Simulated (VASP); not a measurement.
# How much does the functional matter? Optical spectrum of independent particles, compounds in the rock-salt structure

VASP 6.6.1; each system has one starting cell and one k mesh. ENCUT: 230 to 460 eV.

LDA runs on LDA potentials, the others on PBE ones.

ε at zero frequency, electronic:

| System | k mesh | LDA | PBE | PBEsol | TB-mBJ | r2SCAN |
|---|---|---|---|---|---|---|
| AlN | 8 × 8 × 8 | 5.42 | 5.35 | 5.43 | 4.52 | 4.76 |
| CaO | 8 × 8 × 8 | 4.01 | 3.88 | 3.96 | 3.09 | 3.52 |
| KF | 12 × 12 × 12 | 2.12 | 2.05 | 2.08 | 1.71 | 1.95 |
| MgS | 8 × 8 × 8 | 6.21 | 5.93 | 6.09 | 4.69 | 5.17 |
| CaS | 10 × 10 × 10 | 5.78 | 5.47 | 5.65 | 4.38 | 4.86 |
| AgCl | 8 × 8 × 8 | 5.72 | 5.31 | 5.57 | 3.57 | 4.65 |
| MgSe | 10 × 10 × 10 | 7.41 | 7.11 | 7.28 | 5.62 | 5.95 |
| CaSe | 10 × 10 × 10 | 6.43 | 6.12 | 6.30 | 4.98 | 5.30 |
| BaTe | 8 × 8 × 8 | 7.51 | 7.12 | 7.40 | 5.75 | 6.09 |

LDA above PBE for every system; PBEsol above PBE for every system; TB-mBJ below PBE for every system; r2SCAN below PBE for every system.

Refractive index at 1064 nm:

| System | k mesh | LDA | PBE | PBEsol | TB-mBJ | r2SCAN |
|---|---|---|---|---|---|---|
| AlN | 8 × 8 × 8 | 2.34 | 2.33 | 2.35 | 2.14 | 2.19 |
| CaO | 8 × 8 × 8 | 2.02 | 1.99 | 2.01 | 1.76 | 1.89 |
| KF | 12 × 12 × 12 | 1.46 | 1.44 | 1.45 | 1.31 | 1.40 |
| MgS | 8 × 8 × 8 | 2.53 | 2.47 | 2.50 | 2.19 | 2.30 |
| CaS | 10 × 10 × 10 | 2.45 | 2.38 | 2.42 | 2.12 | 2.23 |
| AgCl | 8 × 8 × 8 | 2.44 | 2.34 | 2.41 | 1.90 | 2.18 |
| MgSe | 10 × 10 × 10 | 2.79 | 2.72 | 2.76 | 2.40 | 2.48 |
| CaSe | 10 × 10 × 10 | 2.60 | 2.53 | 2.57 | 2.26 | 2.34 |
| BaTe | 8 × 8 × 8 | 2.92 | 2.81 | 2.88 | 2.46 | 2.55 |

LDA above PBE for every system; PBEsol above PBE for every system; TB-mBJ below PBE for every system; r2SCAN below PBE for every system.

Limits: The pull between electron and hole is left out; the onset follows the functional's gap, which semilocal functionals make too small; the meshes are coarse for spectra: peaks stand apart that denser ones merge, and ε at zero frequency can come out too high, most of all with small gaps; not each of these compounds or elements is stable in this structure; spin-orbit coupling is left out, which matters most with heavy elements.

## Input for KF under PBE

INCAR:
```
SYSTEM = KF
  PREC = Accurate
  ENCUT = 460
  ISMEAR = 0
  SIGMA = 0.02
  EDIFF = 1E-7
  LASPH = .True.
  KPAR = 4
  LWAVE = .True.
  LCHARG = .False.
  LOPTICS = .True.
  ALGO = Normal
  NBANDS = 24
  NEDOS = 2000
  CSHIFT = 0.1
  GGA = PE
```

KPOINTS:
```
k-points
0
Gamma
  12 12 12
```

POSCAR:
```
KF
1.0
    0.0000000000      2.6718500000      2.6718500000
    2.6718500000      0.0000000000      2.6718500000
    2.6718500000      2.6718500000      0.0000000000
K F
1 1
Direct
    0.0000000000      0.0000000000      0.0000000000
    0.5000000000      0.5000000000      0.5000000000
```

Commands:
```
cat potpaw_PBE.64/K_sv/POTCAR potpaw_PBE.64/F/POTCAR > POTCAR
mpirun -np 4 vasp_std > vasp.out
```

Time and hardware: 45 timed runs behind this (inputs of 2 atoms) needed 3.3 to 85 s of wall time each (median 6.9 s), on 4 MPI ranks of various AMD EPYC and Intel Xeon processors. The hosts were shared with other jobs, which can slow a run.
